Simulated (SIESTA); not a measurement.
Crystal: SnS.

```xyz
2
Lattice="0.0000 2.9000 2.9000 2.9000 0.0000 2.9000 2.9000 2.9000 0.0000" Properties=species:S:1:pos:R:3 pbc="T T T"
Sn    2.9000    2.9000    2.9000
S     0.0000    0.0000    0.0000
```

Measurements of this composition are mostly on another form, of space group No. 62.

Base run:

| Property | Result |
| --- | --- |
| Program | SIESTA 5.4.2 |
| Functional | PBEsol |
| Potentials or basis | PseudoDojo 0.4 standard (PBEsol files) |
| Basis | DZP (energy shift 0.003 Ry; two zetas on semicore shells) |
| Grid cutoff | 500 Ry |
| Energy shift | 0.003 Ry |
| k mesh | 8 × 8 × 8 |
| Occupations | fermi-dirac, width 0.05 eV |
| Spin | no spin polarisation |

Its results: pressure -0.8 GPa.

Problem. The run is repeated on the same cell with these changes: functional from PBEsol to LDA; potentials or basis from PseudoDojo 0.4 standard (PBEsol files) to PseudoDojo 0.4 standard (LDA files). What comes out?

Solution. Pressure -2.4 GPa.

Caveats: the basis of atomic orbitals isn't converged, which shifts pressures, moduli and gaps.

Wall times with 2 atoms in the input: LDA band structure, 30 s; PBEsol band structure, 30 s. They ran on one thread of Arm Neoverse V1. Launch command of the longer: `siesta < SnS.fdf > SnS.out 2>&1`. Each time covers all that its run computed. The hosts were shared with other jobs.
